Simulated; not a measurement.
The system is PbSe (Clausthalite).

```
Pb Se
1.0
     0.00000    3.06065    3.06065
     3.06065    0.00000    3.06065
     3.06065    3.06065    0.00000
Pb Se
1 1
Direct
  0.00000 0.00000 0.00000
  0.50000 0.50000 0.50000
```

- Program: an electronic-structure code
- Task: relaxation of cell and atoms
- Functional: RPBE
- Dispersion: D3(BJ)
- Potentials or basis: built-in PAW
- Cutoff: 420 eV (not typed: the program's choice for these potentials)
- k mesh: 8 × 8 × 8
- Occupations: fermi-dirac, width 0.05 eV
- Spin: no spin polarisation

At the start: volume 28.67 Å³/atom.

Where does the relaxation end?

It ends after 6 steps and the volume is 23.70 Å³/atom (-17.4 %); space group Fm-3m (No. 225, to 0.05 Å).

The path:
```
step  energy change (eV)  largest force (eV/Å)  volume (Å³)
   1              0.0000                0.0000        57.34
   2             -0.3621                0.0000        49.36
   3             -0.3784                0.0000        46.57
   4             -0.3821                0.0000        47.45
   5             -0.3821                0.0000        47.39
   6             -0.3812                0.0000        47.39
```

Final structure:
```
Pb Se
1.0
     0.00000    2.87227    2.87227
     2.87227    0.00000    2.87227
     2.87227    2.87227    0.00000
Pb Se
1 1
Direct
  0.00000 0.00000 0.00000
  0.50000 0.50000 0.50000
```

The cell as given is a measured one (28.67 Å³/atom); RPBE+D3(BJ) puts the equilibrium volume -17.4 % from it, thermal expansion not counted.

Caveat: the volume moved by over 15 %; the plane-wave basis is chosen anew once the cell has moved, so the energies of steps on either side of that aren't comparable; the volume moved by -17 % from the deposited cell, more than functionals usually miss; the PAW data sets come from PBE, with cores solved anew for the run's functional, which leaves a small shift of forces and pressure.

Time and hardware: the RPBE+D3(BJ) cell relaxation behind this (2 atoms in its input) needed 5.8 s of wall time on 2 threads of Arm Neoverse V1, with a peak memory of 0.36 GiB. Command: `dft run input.yaml --threads 2 --pin off --max-ram 5632MiB --backend cpu --events-out ev --progress --plain --runs-dir out`. The host was shared with other jobs. The program was a development build.
